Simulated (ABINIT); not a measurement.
The system is ScF3.

```
CELL_PARAMETERS angstrom
4.01245 0.00000 0.00000
0.00000 4.01245 0.00000
0.00000 0.00000 4.01245
ATOMIC_POSITIONS crystal
Sc 0.00000 0.00000 0.00000
F 0.00000 0.00000 0.50000
F 0.00000 0.50000 0.00000
F 0.50000 0.00000 0.00000
```

Base run:

| Item | Value |
| --- | --- |
| Program | ABINIT 10.8.3 (patched build) |
| Functional | HCTH407 |
| Potentials or basis | JTH PAW PBE v2.0 |
| Cutoff | 626 eV |
| k mesh | 7 × 7 × 7 |
| Occupations | fermi-dirac, width 0.05 eV |
| Spin | no spin polarisation |

Its results: band gap on the k mesh 6.42 eV, indirect (least direct gap 6.91 eV); pressure 5.2 GPa.

Q: After a change of settings the same cell gave: band gap on the k mesh 6.44 eV, indirect (least direct gap 6.93 eV); pressure 6.7 GPa. Which change was it?
A. functional from HCTH407 to RPBE
B. functional from HCTH407 to LDA-Teter; potentials or basis from JTH PAW PBE v2.0 to JTH PAW LDA v2.0
C. functional from HCTH407 to PW91
D. functional from HCTH407 to PBE; k mesh from 7 × 7 × 7 to 9 × 9 × 9

A: A.

Caveats: the PAW data sets were made with another functional, which shifts forces and pressure a little; the atomic spheres overlap.

Run times: 12 timed runs behind this (inputs of 4 atoms) took 34 s to 2 min of wall time each (median 93 s), on one thread of AMD EPYC 9R45 (Zen 5) or Arm Neoverse V2. For example: LDA-Teter band structure, 47 s; PBE band structure, 1.9 min. Launch command: `abinit run.abi > log 2>&1`. Each time covers all that its run computed. The hosts were shared, so the times are rough.
